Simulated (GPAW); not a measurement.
Crystal: HfC.

```
Hf C
1.0
     0.00000    2.32500    2.32500
     2.32500    0.00000    2.32500
     2.32500    2.32500    0.00000
Hf C
1 1
Direct
  0.50000 0.50000 0.50000
  0.00000 0.00000 0.00000
```

```yaml
Program: GPAW 26.7.0
Task: relaxation of cell and atoms
Functional: PBEsol
Dispersion: D3
Potentials_or_basis: PAW data sets generated in the run's folder for this functional
Cutoff: 800 eV
Basis: pw
k_mesh: 10 × 10 × 10
Occupations: fermi-dirac, width 0.05 eV
Spin: no spin polarisation
```

At the start: pressure -8.6 GPa; volume 12.57 Å³/atom.

Question: How do energy, volume and symmetry change on relaxing?

Answer: Over 3 steps the energy falls by 11.6 meV/atom and the volume is 12.12 Å³/atom (-3.6 %); space group Fm-3m (No. 225, to 0.05 Å).

The path:
```tsv
step	energy change (eV)	largest force (eV/Å)	pressure (GPa)	volume (Å³)
1	0.0000	0.0000	-8.62	25.14
2	-0.0153	0.0000	-5.24	24.77
3	-0.0231	0.0000	0.20	24.24
```

Final structure:
```
CELL_PARAMETERS angstrom
0.00000 2.29715 2.29715
2.29715 0.00000 2.29715
2.29715 2.29715 0.00000
ATOMIC_POSITIONS crystal
Hf 0.50000 0.50000 0.50000
C 0.00000 0.00000 0.00000
```

Caveat: the real-space grid changes only in steps as the cell moves; pairwise dispersion overbinds metals, which lowers pressure and volume.

Time and hardware: the PBEsol+D3 cell relaxation behind this (2 atoms in its input) took 36 s of wall time on one thread of Intel Xeon 6975P-C (Granite Rapids). The host was shared, so the time is rough.
